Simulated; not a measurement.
## SnS: phonons with PBEsol

The system is SnS.

```
Sn S
1.0
     0.00000    2.90000    2.90000
     2.90000    0.00000    2.90000
     2.90000    2.90000    0.00000
Sn S
1 1
Cartesian
  2.9000 2.9000 2.9000
  0.0000 0.0000 0.0000
```

Measurements of this composition are mostly on another form, of space group No. 62.

```json
{"Program": "unnamed code", "Task": "phonons", "Functional": "PBEsol", "Potentials or basis": "built-in PAW", "Cutoff": "420 eV (not typed: the program's choice for these potentials)", "k mesh": "6 × 6 × 6", "Occupations": "fixed", "Spin": "no spin polarisation"}
```

```json
{
 "Band gap on the k mesh": "0.71 eV, direct",
 "Highest phonon frequency at Γ, LO-TO splitting left out": "0 cm⁻¹",
 "Most unstable mode": "20i cm⁻¹"
}
```

Levels at points of the mesh, in eV from the valence-band top:
```
             k point  band 8  band 9  band 10  band 11  band 12  band 13
  (0.00, 0.00, 0.00)   -2.52   -2.52    -2.52     4.87     4.87     4.87
 (0.00, 0.00, -0.50)   -2.30   -2.30     0.00     0.71     1.48     1.48
(0.00, -0.50, -0.50)   -5.81   -3.92    -3.92     2.97     5.50     5.50
(-0.50, 0.00, -0.50)   -5.81   -3.92    -3.92     2.97     5.50     5.50
```

Phonon frequencies in cm⁻¹ (negative: imaginary):
```tsv
q point	frequencies
(0.000, 0.000, 0.000)	-20 -20 -20 0 0 0
```

Run time: 81 s on 2 threads of Arm Neoverse V1 (shared host), peak memory 1.3 GiB.

Caveat: some modes are imaginary; spin-orbit coupling is left out, which moves the levels of the heavy elements. A k mesh can miss the band edges.
